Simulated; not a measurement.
Run this with the program through its Python package and show what comes out.

`mgal2c2_plan.py`
```python
"""Dry run for MgAl2C2: grids, bands and k-points."""

import dft as az
import numpy as np

vectors = np.array([
    [3.377, 0.0, 0.0],
    [-1.6885, 2.924568, 0.0],
    [0.0, 0.0, 5.817],
])
xtal = (
    az.Lattice.of(vectors)
    .atom("Mg", (0.0, 0.0, 0.0))
    .atom("Al", (1 / 3, 2 / 3, 0.3773))
    .atom("Al", (2 / 3, 1 / 3, 0.6227))
    .atom("C", (1 / 3, 2 / 3, 0.7346))
    .atom("C", (2 / 3, 1 / 3, 0.2654))
)

calculation = xtal.calculation()
calculation = calculation.functional("r2scan").kpoints(density=2.5)
calculation = calculation.occupations(az.OccupationsMethod.FIXED)
calculation = calculation.basis(530)
session = calculation.session()
print("features:", ", ".join(session.active_features))
print("SCF threshold (eV):", session.dr2_threshold)
planned = session.plan(dry_run=True)
told = planned.describe()
for name in ("ecut_ev", "ecutrho_ev", "n_bands", "nominal_top_band", "n_pw_range", "fft_dense", "fft_smooth", "n_sym_ops", "cell_volume_ang3"):
    print(f"{name:18s} {told[name]}")
print("irreducible k-points and weights")
for k, weight in zip(told.kpoints_frac, told.kweights):
    print(f"  {k[0]:8.4f} {k[1]:8.4f} {k[2]:8.4f}  {weight:.5f}")
```

```console
$ python mgal2c2_plan.py
features: FinerXcGrid, AnyPaw, Paw, Mgga, R2scan, StepOccupations
SCF threshold (eV): 1e-07
ecut_ev            530.0
ecutrho_ev         2120.0
n_bands            17
nominal_top_band   12
n_pw_range         [1566, 1607]
fft_dense          [27, 27, 45]
fft_smooth         [25, 25, 45]
n_sym_ops          12
cell_volume_ang3   57.450240113112145
irreducible k-points and weights
    0.0000   0.0000   0.0000  0.00926
    0.0000   0.0000   0.3333  0.01852
    0.0000   0.1667   0.0000  0.05556
    0.0000   0.1667   0.3333  0.05556
    0.0000   0.1667  -0.3333  0.05556
    0.0000   0.3333   0.0000  0.05556
    0.0000   0.3333   0.3333  0.05556
    0.0000   0.3333  -0.3333  0.05556
    0.0000  -0.5000   0.0000  0.02778
    0.0000  -0.5000   0.3333  0.05556
    0.1667   0.1667   0.0000  0.05556
    0.1667   0.1667   0.3333  0.11111
    0.1667   0.3333   0.0000  0.11111
    0.1667   0.3333   0.3333  0.11111
    0.1667   0.3333  -0.3333  0.11111
    0.3333   0.3333   0.0000  0.01852
    0.3333   0.3333   0.3333  0.03704
```

 Fixed occupations are right only where the crystal has a gap.

Time and hardware: the run behind this (5 atoms in its input) took 0.8 s of wall time on one thread of Arm Neoverse V2. The host was shared, and the program was a development build.
